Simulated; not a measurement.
Crystal: Li2S.

```
CELL_PARAMETERS angstrom
0.00000 2.84450 2.84450
2.84450 0.00000 2.84450
2.84450 2.84450 0.00000
ATOMIC_POSITIONS crystal
S 0.00000 0.00000 0.00000
Li 0.75000 0.75000 0.75000
Li 0.25000 0.25000 0.25000
```

- Program: an electronic-structure code
- Task: relaxation of cell and atoms
- Functional: PBEsol
- Dispersion: D3(BJ)
- Potentials or basis: built-in PAW
- Cutoff: 420 eV (not typed: the program's choice for these potentials)
- k mesh: 8 × 8 × 8
- Occupations: fermi-dirac, width 0.05 eV
- Spin: no spin polarisation

At the start: volume 15.34 Å³/atom.

Q: Where does the relaxation end?

A: It ends after 5 steps and the volume is 14.21 Å³/atom (-7.4 %); space group Fm-3m (No. 225, to 0.05 Å).

Step by step:
| step | energy change (eV) | largest force (eV/Å) | volume (Å³) |
| --- | --- | --- | --- |
| 1 | 0.0000 | 0.0000 | 46.03 |
| 2 | -0.0301 | 0.0000 | 43.88 |
| 3 | -0.0351 | 0.0000 | 42.49 |
| 4 | -0.0352 | 0.0000 | 42.63 |
| 5 | -0.0351 | 0.0000 | 42.63 |

Final structure:
```
S Li
1.0
     0.00000    2.77266    2.77266
     2.77266    0.00000    2.77266
     2.77266    2.77266    0.00000
S Li
1 2
Direct
  0.00000 0.00000 0.00000
  0.75000 0.75000 0.75000
  0.25000 0.25000 0.25000
```

Caveat: the plane-wave basis is chosen anew once the cell has moved, so the energies of steps on either side of that aren't comparable; the PAW data sets come from PBE, with cores solved anew for the run's functional, which leaves a small shift of forces and pressure.

Cost: the PBEsol+D3(BJ) cell relaxation behind this (3 atoms in its input) took 0.99 s of wall time on 2 threads of AMD EPYC 9R45 (Zen 5), with a peak memory of 0.38 GiB. Launch command: `dft run input.yaml --threads 2 --pin off --max-ram 5632MiB --backend cpu --events-out ev --progress --plain --runs-dir out`. The host was shared, so the time is rough. The program was a development build.
